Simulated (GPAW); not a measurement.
# CdTe (F-43m) in GPAW: notebook, part 2 of 2

GPAW 26.7.0. The steps go on from the part before.

## 3. Relaxation of cell and atoms, PBEsol, target pressure 10 GPa, at which the enthalpy is minimised

run.py

```python
from ase import Atoms
from ase.filters import FrechetCellFilter
from ase.io import write
from ase.optimize import BFGS
from ase.units import GPa
from gpaw import GPAW, PW, setup_paths

setup_paths.insert(0, '.')

atoms = Atoms(['Te', 'Cd'],
              cell=[[0.0, 3.205, 3.205],
                    [3.205, 0.0, 3.205],
                    [3.205, 3.205, 0.0]],
              scaled_positions=[[0.75, 0.75, 0.75],
                                [0.0, 0.0, 0.0]],
              pbc=True)

calc = GPAW(mode=PW(600),
            xc='PBEsol',
            kpts={'size': (7, 7, 7), 'gamma': True},
            occupations={'name': 'fermi-dirac', 'width': 0.05},
            nbands=18,
            convergence={'density': 1e-05, 'forces': 0.0001},
            maxiter=150,
            txt='gpaw.txt')
atoms.calc = calc
opt = BFGS(FrechetCellFilter(atoms, scalar_pressure=10 * GPa), trajectory='relax.traj', logfile='-')
done = opt.run(fmax=0.02, steps=60)
calc.write('gs.gpw')
write('result.traj', atoms)
print('Converged:', done)
print('Cell:', atoms.cell.cellpar().round(4))
print('Volume:', round(atoms.get_volume(), 4))
print(atoms.get_scaled_positions().round(5))
```

Potentials or basis: PAW data sets generated in the run's folder for this functional, pw.

The run is started by

```bash
gpaw-setup -f PBEsol Cd Te
OMP_NUM_THREADS=1 python run.py
```

gpaw.txt:

```text
__  _  _
 | _ |_)|_||  |
 |__||  | ||/\| - 26.7.0

Input parameters:
  mode=PW(ecut=600.0),
  convergence={'density': 1e-05, 'forces': 0.0001},
  kpts=MonkhorstPack(size=(7, 7, 7), gamma=True),
  maxiter=150,
  nbands=18,
  occupations=Occupations(name='fermi-dirac', width=0.05),
  xc=XC(name='PBEsol')

Diagonalizing LCAO Hamiltonian
Converting LCAO to pw mode

                      Te

       Cd

Atoms  # Å, Bohr magnetons
|   | symbol |        x |        y |        z |    initial magnetic moments |
|---|--------|----------|----------|----------|-----------------------------|
| 0 |     Te | 4.807500 | 4.807500 | 4.807500 | ( 0.0000,  0.0000,  0.0000) |
| 1 |     Cd | 0.000000 | 0.000000 | 0.000000 | ( 0.0000,  0.0000,  0.0000) |

Unit cell  # Å
| periodic |        x |        y |        z |  lengths |    angles |
|----------|----------|----------|----------|----------|-----------|
|      yes | 0.000000 | 3.205000 | 3.205000 | 4.532554 | 60.000000 |
|      yes | 3.205000 | 0.000000 | 3.205000 | 4.532554 | 60.000000 |
|      yes | 3.205000 | 3.205000 | 0.000000 | 4.532554 | 60.000000 |

Number of symmetries: 24
Symmetry operations  # r_c * U_cc + t_c -> r_c
|    | kind |            matrix            |
|----|------|------------------------------|
|  0 |  E   |  1, 0, 0,  0, 1, 0,  0, 0, 1 |
|  1 |  σ   |  1, 0, 0,  0, 0, 1,  0, 1, 0 |
|  2 |  σ   |  1, 0,-1,  0, 1,-1,  0, 0,-1 |
|  3 |  C3  |  1, 0,-1,  0, 0,-1,  0, 1,-1 |
|  4 |  C3  |  1,-1, 0,  0,-1, 1,  0,-1, 0 |
|  5 |  σ   |  1,-1, 0,  0,-1, 0,  0,-1, 1 |
|  6 |  σ   |  0, 1, 0,  1, 0, 0,  0, 0, 1 |
|  7 |  C3  |  0, 1, 0,  0, 0, 1,  1, 0, 0 |
|  8 |  C2  |  0, 1,-1,  1, 0,-1,  0, 0,-1 |
[... 227 lines left out ...]
Atoms  # Å, Bohr magnetons
|   | symbol |        x |         y |         z |    initial magnetic moments |
|---|--------|----------|-----------|-----------|-----------------------------|
| 0 |     Te | 4.746222 |  4.746222 |  4.746222 | ( 0.0000,  0.0000,  0.0000) |
[... 262 lines left out ...]
Number of symmetries: 24
Symmetry operations  # r_c * U_cc + t_c -> r_c
|    | kind |            matrix            |
|----|------|------------------------------|
|  0 |  E   |  1, 0, 0,  0, 1, 0,  0, 0, 1 |
|  1 |  σ   |  1, 0, 0,  0, 0, 1,  0, 1, 0 |
|  2 |  σ   |  1, 0,-1,  0, 1,-1,  0, 0,-1 |
|  3 |  C3  |  1, 0,-1,  0, 0,-1,  0, 1,-1 |
|  4 |  C3  |  1,-1, 0,  0,-1, 1,  0,-1, 0 |
|  5 |  σ   |  1,-1, 0,  0,-1, 0,  0,-1, 1 |
|  6 |  σ   |  0, 1, 0,  1, 0, 0,  0, 0, 1 |
|  7 |  C3  |  0, 1, 0,  0, 0, 1,  1, 0, 0 |
|  8 |  C2  |  0, 1,-1,  1, 0,-1,  0, 0,-1 |
[... 227 lines left out ...]
Atoms  # Å, Bohr magnetons
|   | symbol |        x |         y |         z |    initial magnetic moments |
|---|--------|----------|-----------|-----------|-----------------------------|
| 0 |     Te | 4.600557 |  4.600557 |  4.600557 | ( 0.0000,  0.0000,  0.0000) |
| 1 |     Cd | 0.000000 | -0.000000 | -0.000000 | ( 0.0000,  0.0000,  0.0000) |

Unit cell  # Å
| periodic |        x |        y |        z |  lengths |    angles |
|----------|----------|----------|----------|----------|-----------|
|      yes | 0.000000 | 3.067038 | 3.067038 | 4.337447 | 60.000000 |
|      yes | 3.067038 | 0.000000 | 3.067038 | 4.337447 | 60.000000 |
|      yes | 3.067038 | 3.067038 | 0.000000 | 4.337447 | 60.000000 |

Number of symmetries: 24
Symmetry operations  # r_c * U_cc + t_c -> r_c
|    | kind |            matrix            |
|----|------|------------------------------|
|  0 |  E   |  1, 0, 0,  0, 1, 0,  0, 0, 1 |
|  1 |  σ   |  1, 0, 0,  0, 0, 1,  0, 1, 0 |
|  2 |  σ   |  1, 0,-1,  0, 1,-1,  0, 0,-1 |
|  3 |  C3  |  1, 0,-1,  0, 0,-1,  0, 1,-1 |
|  4 |  C3  |  1,-1, 0,  0,-1, 1,  0,-1, 0 |
|  5 |  σ   |  1,-1, 0,  0,-1, 0,  0,-1, 1 |
|  6 |  σ   |  0, 1, 0,  1, 0, 0,  0, 0, 1 |
|  7 |  C3  |  0, 1, 0,  0, 0, 1,  1, 0, 0 |
|  8 |  C2  |  0, 1,-1,  1, 0,-1,  0, 0,-1 |
[... 227 lines left out ...]
Atoms  # Å, Bohr magnetons
|   | symbol |        x |         y |         z |    initial magnetic moments |
|---|--------|----------|-----------|-----------|-----------------------------|
| 0 |     Te | 4.598309 |  4.598309 |  4.598309 | ( 0.0000,  0.0000,  0.0000) |
| 1 |     Cd | 0.000000 | -0.000000 | -0.000000 | ( 0.0000,  0.0000,  0.0000) |

Unit cell  # Å
| periodic |        x |        y |         z |  lengths |    angles |
|----------|----------|----------|-----------|----------|-----------|
|      yes | 0.000000 | 3.065540 |  3.065540 | 4.335328 | 60.000000 |
|      yes | 3.065540 | 0.000000 |  3.065540 | 4.335328 | 60.000000 |
|      yes | 3.065540 | 3.065540 | -0.000000 | 4.335328 | 60.000000 |

Number of symmetries: 24
Symmetry operations  # r_c * U_cc + t_c -> r_c
|    | kind |            matrix            |
|----|------|------------------------------|
|  0 |  E   |  1, 0, 0,  0, 1, 0,  0, 0, 1 |
|  1 |  σ   |  1, 0, 0,  0, 0, 1,  0, 1, 0 |
|  2 |  σ   |  1, 0,-1,  0, 1,-1,  0, 0,-1 |
|  3 |  C3  |  1, 0,-1,  0, 0,-1,  0, 1,-1 |
|  4 |  C3  |  1,-1, 0,  0,-1, 1,  0,-1, 0 |
|  5 |  σ   |  1,-1, 0,  0,-1, 0,  0,-1, 1 |
|  6 |  σ   |  0, 1, 0,  1, 0, 0,  0, 0, 1 |
|  7 |  C3  |  0, 1, 0,  0, 0, 1,  1, 0, 0 |
|  8 |  C2  |  0, 1,-1,  1, 0,-1,  0, 0,-1 |
[... 206 lines left out ...]
Stress tensor  # eV/Ang^3
|         x |         y |         z |
|-----------|-----------|-----------|
| -0.062404 | -0.000000 | -0.000000 |
| -0.000000 | -0.062404 |  0.000000 |
| -0.000000 |  0.000000 | -0.062404 |

Forces  # eV/Ang
|       x |        y |       z |
|---------|----------|---------|
| 0.00000 | -0.00000 | 0.00000 |  # Te   0
| 0.00000 |  0.00000 | 0.00000 |  # Cd   1

# Writing to gs.gpw (mode='')
```

stdout:

```text
Step          Energy          fmax
BFGS:    0       -1.646644        1.795946
BFGS:    1       -1.766923        1.328725
BFGS:    2       -1.893564        0.226356
BFGS:    3       -1.896867        0.022942
BFGS:    4       -1.896897        0.000325
Converged: True
Cell: [ 4.3353  4.3353  4.3353 60.     60.     60.    ]
Volume: 57.617
[[0.75 0.75 0.75]
 [0.   0.   0.  ]]
```

What came out:

```
Free energy                                            : -5.4931 eV
Relaxed volume                                         : 28.81 Å³/atom
Relaxed cell                                           : a = 4.335 Å, b = 4.335 Å, c = 4.335 Å, α = 60.00°, β = 60.00°, γ = 60.00°
Space group after relaxing (to 0.05 Å)                 : F-43m (No. 216)
Energy change on relaxing (the enthalpy is what falls) : +131.6 meV/atom
Ionic steps                                            : 5
Pressure after relaxing                                : 10.0 GPa
Band gap on the k mesh                                 : 1.16 eV, direct
```

Step by step:
| step | energy change (eV) | largest force (eV/Å) | pressure (GPa) | volume (Å³) |
| --- | --- | --- | --- | --- |
| 1 | 0.0000 | 0.0000 | 1.26 | 65.84 |
| 2 | 0.0349 | 0.0000 | 3.28 | 63.36 |
| 3 | 0.3182 | 0.0000 | 11.28 | 56.79 |
| 4 | 0.2580 | 0.0000 | 9.87 | 57.70 |
| 5 | 0.2632 | 0.0000 | 10.00 | 57.62 |

Final structure:
```
Te Cd
1.0
     0.00000    3.06554    3.06554
     3.06554    0.00000    3.06554
     3.06554    3.06554    0.00000
Te Cd
1 1
Cartesian
  4.5983 4.5983 4.5983
  0.0000 0.0000 0.0000
```

Caveat: the real-space grid changes only in steps as the cell moves; spin-orbit coupling is left out, which moves the levels of the heavy elements.

## 4. Relaxation of cell and atoms, PBEsol, target pressure 20 GPa, at which the enthalpy is minimised

Changes to run.py since step 3:

```diff
@@ -26,3 +26,3 @@
 atoms.calc = calc
-opt = BFGS(FrechetCellFilter(atoms, scalar_pressure=10 * GPa), trajectory='relax.traj', logfile='-')
+opt = BFGS(FrechetCellFilter(atoms, scalar_pressure=20 * GPa), trajectory='relax.traj', logfile='-')
 done = opt.run(fmax=0.02, steps=60)
```

The run is started by

```bash
gpaw-setup -f PBEsol Cd Te
OMP_NUM_THREADS=1 python run.py
```

Hardware: 1 thread of Arm Neoverse V2, shared host.

Results (log left out):

| Property | Result |
| --- | --- |
| Free energy | -5.0145 eV |
| Relaxed volume | 26.18 Å³/atom |
| Relaxed cell | a = 4.200 Å, b = 4.200 Å, c = 4.200 Å, α = 60.00°, β = 60.00°, γ = 60.00° |
| Space group after relaxing (to 0.05 Å) | F-43m (No. 216) |
| Energy change on relaxing (the enthalpy is what falls) | +370.9 meV/atom |
| Ionic steps | 5 |
| Pressure after relaxing | 20.0 GPa |
| Band gap on the k mesh | 1.43 eV, direct |

The path:
```tsv
step	energy change (eV)	largest force (eV/Å)	pressure (GPa)	volume (Å³)
1	0.0000	0.0000	1.26	65.84
2	0.1137	0.0000	6.06	60.63
3	0.9769	0.0000	24.39	50.67
4	0.7133	0.0000	19.44	52.60
5	0.7418	0.0000	19.98	52.37
```

Final structure:
```
Te Cd
1.0
     0.00000    2.96950    2.96950
     2.96950    0.00000    2.96950
     2.96950    2.96950    0.00000
Te Cd
1 1
Cartesian
  4.4543 4.4543 4.4543
  0.0000 0.0000 0.0000
```

Levels at points of the mesh, in eV from the valence-band top:
| k point | band 7 | band 8 | band 9 | band 10 | band 11 | band 12 |
| --- | --- | --- | --- | --- | --- | --- |
| (0.00, 0.00, 0.00) | 0.00 | 0.00 | 0.00 | 1.43 | 4.22 | 4.22 |

Caveat: the real-space grid changes only in steps as the cell moves; the volume moved by over 15 % at a fixed basis, so the end points are rough; spin-orbit coupling is left out, which moves the levels of the heavy elements; an odd mesh through Γ misses points on the zone boundary, where band edges often lie.

## 5. Relaxation of cell and atoms, PBEsol, target pressure 30 GPa, at which the enthalpy is minimised

Changes to run.py since step 4:

```diff
@@ -26,3 +26,3 @@
 atoms.calc = calc
-opt = BFGS(FrechetCellFilter(atoms, scalar_pressure=20 * GPa), trajectory='relax.traj', logfile='-')
+opt = BFGS(FrechetCellFilter(atoms, scalar_pressure=30 * GPa), trajectory='relax.traj', logfile='-')
 done = opt.run(fmax=0.02, steps=60)
```

Potentials or basis: PAW data sets generated in the run's folder for this functional, pw.

The run is started by

```bash
gpaw-setup -f PBEsol Cd Te
OMP_NUM_THREADS=1 python run.py
```

gpaw.txt:

```text
__  _  _
 | _ |_)|_||  |
 |__||  | ||/\| - 26.7.0

Input parameters:
  mode=PW(ecut=600.0),
  convergence={'density': 1e-05, 'forces': 0.0001},
  kpts=MonkhorstPack(size=(7, 7, 7), gamma=True),
  maxiter=150,
  nbands=18,
  occupations=Occupations(name='fermi-dirac', width=0.05),
  xc=XC(name='PBEsol')

Diagonalizing LCAO Hamiltonian
Converting LCAO to pw mode

                      Te

       Cd

Atoms  # Å, Bohr magnetons
|   | symbol |        x |        y |        z |    initial magnetic moments |
|---|--------|----------|----------|----------|-----------------------------|
| 0 |     Te | 4.807500 | 4.807500 | 4.807500 | ( 0.0000,  0.0000,  0.0000) |
| 1 |     Cd | 0.000000 | 0.000000 | 0.000000 | ( 0.0000,  0.0000,  0.0000) |

Unit cell  # Å
| periodic |        x |        y |        z |  lengths |    angles |
|----------|----------|----------|----------|----------|-----------|
|      yes | 0.000000 | 3.205000 | 3.205000 | 4.532554 | 60.000000 |
|      yes | 3.205000 | 0.000000 | 3.205000 | 4.532554 | 60.000000 |
|      yes | 3.205000 | 3.205000 | 0.000000 | 4.532554 | 60.000000 |

[... 488 lines left out ...]
Interpolating wave functions to new cell

                    Te
[... 233 lines left out ...]
Gap: 1.428 eV
Transition (v -> c):
  (s=0, k=0, n=8, [0.00, 0.00, 0.00]) -> (s=0, k=16, n=9, [0.43, 0.43, 0.00])
Direct/indirect transitions are different
Direct gap: 1.734 eV
Transition at: (s=0, k=0, n=8, [0.00, 0.00, 0.00])

Stress tensor  # eV/Ang^3
|         x |         y |         z |
|-----------|-----------|-----------|
| -0.236236 |  0.000000 | -0.000000 |
|  0.000000 | -0.236236 |  0.000000 |
| -0.000000 |  0.000000 | -0.236236 |

Forces  # eV/Ang
|       x |        y |       z |
|---------|----------|---------|
| 0.00000 | -0.00000 | 0.00000 |  # Te   0
| 0.00000 | -0.00000 | 0.00000 |  # Cd   1

Interpolating wave functions to new cell

                     Te
[... 484 lines left out ...]
Gap: 1.586 eV
Transition (v -> c):
  (s=0, k=0, n=8, [0.00, 0.00, 0.00]) -> (s=0, k=16, n=9, [0.43, 0.43, 0.00])
Direct/indirect transitions are different
Direct gap: 1.623 eV
Transition at: (s=0, k=0, n=8, [0.00, 0.00, 0.00])

Stress tensor  # eV/Ang^3
|         x |         y |         z |
|-----------|-----------|-----------|
| -0.187001 | -0.000000 | -0.000000 |
| -0.000000 | -0.187001 | -0.000000 |
| -0.000000 | -0.000000 | -0.187001 |

Forces  # eV/Ang
|        x |        y |        z |
|----------|----------|----------|
|  0.00000 |  0.00000 | -0.00000 |  # Te   0
| -0.00000 | -0.00000 | -0.00000 |  # Cd   1

# Writing to gs.gpw (mode='')
```

Results:

```
Free energy                                            : -4.4717 eV
Relaxed volume                                         : 24.43 Å³/atom
Relaxed cell                                           : a = 4.103 Å, b = 4.103 Å, c = 4.103 Å, α = 60.00°, β = 60.00°, γ = 60.00°
Space group after relaxing (to 0.05 Å)                 : F-43m (No. 216)
Energy change on relaxing (the enthalpy is what falls) : +642.3 meV/atom
Ionic steps                                            : 5
Pressure after relaxing                                : 30.0 GPa
Band gap on the k mesh                                 : 1.59 eV, indirect (least direct gap 1.62 eV)
```

Step by step:
```
step  energy change (eV)  largest force (eV/Å)  pressure (GPa)  volume (Å³)
   1              0.0000                0.0000            1.26        65.84
   2              0.2390                0.0000            9.41        58.02
   3              1.7340                0.0000           37.85        46.72
   4              1.2280                0.0000           28.95        49.16
   5              1.2846                0.0000           29.96        48.85
```

Final structure:
```cif
data_structure
_symmetry_space_group_name_H-M 'P 1'
_symmetry_Int_Tables_number 1
_cell_length_a 4.1033
_cell_length_b 4.1033
_cell_length_c 4.1033
_cell_angle_alpha 60.000
_cell_angle_beta 60.000
_cell_angle_gamma 60.000
_cell_volume 48.85
loop_
_atom_site_label
_atom_site_type_symbol
_atom_site_fract_x
_atom_site_fract_y
_atom_site_fract_z
_atom_site_occupancy
Te1 Te 0.75000 0.75000 0.75000 1
Cd1 Cd 0.00000 0.00000 0.00000 1
```

Caveat: the real-space grid changes only in steps as the cell moves; the volume moved by over 15 % at a fixed basis, so the end points are rough; spin-orbit coupling is left out, which moves the levels of the heavy elements; an odd mesh through Γ misses points on the zone boundary, where band edges often lie.

## 6. Single point, LDA

run.py

```python
from ase import Atoms
from ase.dft.bandgap import bandgap
from ase.io import write
from ase.units import GPa
from gpaw import GPAW, PW

atoms = Atoms(['Te', 'Cd'],
              cell=[[0.0, 3.205, 3.205],
                    [3.205, 0.0, 3.205],
                    [3.205, 3.205, 0.0]],
              scaled_positions=[[0.75, 0.75, 0.75],
                                [0.0, 0.0, 0.0]],
              pbc=True)

calc = GPAW(mode=PW(450),
            xc='LDA',
            kpts={'size': (6, 6, 6), 'gamma': True},
            occupations={'name': 'fermi-dirac', 'width': 0.05},
            nbands=18,
            maxiter=120,
            txt='gpaw.txt')
atoms.calc = calc
energy = atoms.get_potential_energy()
forces = atoms.get_forces()
stress = atoms.get_stress()
calc.write('gs.gpw')
write('result.traj', atoms)
print(f'Energy: {energy:.6f} eV')
print('Forces (eV/A):')
print(forces.round(4))
print('Stress (GPa):', (stress / GPa).round(3))
print('Fermi level:', round(calc.get_fermi_level(), 4), 'eV')
print(f'Gap: {bandgap(calc)[0]:.4f} eV, direct: {bandgap(calc, direct=True)[0]:.4f} eV')
```

Potentials or basis: the program's PAW data sets (release 1.2.1) made for this functional, pw.

The run is started by

```bash
OMP_NUM_THREADS=1 python run.py
```

The run converged. Its results:

```
Free energy            : -6.2968 eV
Pressure               : -1.1 GPa
Band gap on the k mesh : 0.61 eV, direct
```

Levels at points of the mesh, in eV from the valence-band top:
```csv
k point,band 6,band 7,band 8,band 9,band 10,band 11,band 12,band 13
"(0.00, 0.00, 0.00)",-8.06,0.00,0.00,0.00,0.61,4.49,4.49,4.49
"(0.50, 0.50, 0.00)",-7.55,-4.55,-2.01,-2.01,2.38,2.55,8.79,9.16
"(0.50, 0.50, 0.50)",-7.69,-4.70,-0.84,-0.84,1.67,5.11,5.11,6.87
```

Caveat: the cutoff is short for stress and forces, so pressures can be off by a GPa or more; spin-orbit coupling is left out, which moves the levels of the heavy elements.

## 7. The runs side by side

```csv
task,level,potentials or basis,cell,k mesh,cutoff (eV),maxiter,optimizer,fmax,max steps,target pressure,gap on the mesh (eV),pressure (GPa)
relaxation of cell and atoms,PBEsol,"PAW data sets generated in the run's folder for this functional, pw",relaxed to 5 GPa,7 × 7 × 7,600,150,BFGS,0.02 eV/Å,60,5 GPa,0.95,5.0
relaxation of cell and atoms,PBEsol,"PAW data sets generated in the run's folder for this functional, pw",relaxed to 10 GPa,7 × 7 × 7,600,150,BFGS,0.02 eV/Å,60,10 GPa,1.16,10.0
relaxation of cell and atoms,PBEsol,"PAW data sets generated in the run's folder for this functional, pw",relaxed to 20 GPa,7 × 7 × 7,600,150,BFGS,0.02 eV/Å,60,20 GPa,1.43,20.0
relaxation of cell and atoms,PBEsol,"PAW data sets generated in the run's folder for this functional, pw",relaxed to 30 GPa,7 × 7 × 7,600,150,BFGS,0.02 eV/Å,60,30 GPa,1.59,30.0
single point,LDA,"the program's PAW data sets (release 1.2.1) made for this functional, pw",as given,6 × 6 × 6,450,120,-,-,-,-,0.61,-1.1
```

Alike in all rows: no spin polarisation; smearing fermi-dirac 0.05 eV.

Caveats: spin-orbit coupling is left out, which moves the levels of the heavy elements; the real-space grid changes only in steps as the cell moves (some runs); the volume moved by over 15 % at a fixed basis, so the end points are rough (some runs); an odd mesh through Γ misses points on the zone boundary, where band edges often lie (some runs); the cutoff is short for stress and forces, so pressures can be off by a GPa or more (some runs).

Absolute energies hang on the potentials; compare differences alone.

## 8. Comparison with measurements

Step 6. Against the measured gap of CdTe, 1.607 eV (0 K; a printed reference work, data compilation), the calculated 0.61 eV is off by -1.00 eV. Spin-orbit coupling on Cd, Te is left out. The value is that of LDA, without temperature or zero-point motion. Semilocal functionals fall short of measured gaps as a rule.
